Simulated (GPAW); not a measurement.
Runs of GPAW 26.7.0 on ZrC. Symmetry: Fm-3m, No. 225, cubic system. The conventional cell has a = 4.730 Å, b = 4.730 Å, c = 4.730 Å, α = 90.00°, β = 90.00°, γ = 90.00°. Zr (site symmetry m-3m) has 6 C at 2.37 Å as nearest neighbours. Around C (site symmetry m-3m) lie 6 Zr at 2.37 Å. 

```csv
task,level,potentials or basis,spin,cell,k mesh,smearing,band path,band points,optimizer,fmax,max steps,gap on the mesh (eV),pressure (GPa)
band structure,revPBE,"the program's PAW data sets (release 1.2.1) made for this functional, pw",off,as given,10 × 10 × 10,fermi-dirac 0.05 eV,"GXWKGLUWLK,UX",100,-,-,-,-,(a)
relaxation of cell and atoms,RPBE,"the program's PAW data sets (release 1.2.1) made for this functional, pw",off,relaxed,10 × 10 × 10,fermi-dirac 0.05 eV,-,-,FIRE,0.02 eV/Å,100,none,-0.2
band structure,PBEsol,"PAW data sets generated in the run's folder for this functional, pw","SOC, no magnetisation",as given,7 × 7 × 7,fermi-dirac 0.05 eV,"GXWKGLUWLK,UX",60,-,-,-,-,-9.3
single point,RPBE,"the program's PAW data sets (release 1.2.1) made for this functional, pw",off,as given,10 × 10 × 10,gaussian 0.05 eV,-,-,-,-,-,none,-0.3
```

Alike in all rows: cutoff (eV) 800.

Task: Fill in the values left out.

Result: (a) -1.3.

Caveats: the real-space grid changes only in steps as the cell moves (some runs); spin-orbit coupling was added after a scalar SCF, so levels and gaps hold it while energy, forces, pressure and moments don't (some runs); this program's spin-orbit splittings come out too wide for heavy elements (some runs).

A k mesh can miss the band edges, and rows without SOC leave out spin-orbit coupling on Zr.

A gap of «none» marks a metal or a gap under the smearing width.

Runs at the PBE level aren't shown here.

Wall time of the runs with 2 atoms in the input: RPBE single point, 20 s; PBEsol band structure, 25 s; RPBE cell relaxation, 27 s; revPBE band structure, 39 s. They ran on one thread of AMD EPYC 7R13 (Zen 3) or Arm Neoverse V2. This isn't a like-for-like benchmark. The hosts were shared with other jobs, which can slow a run.
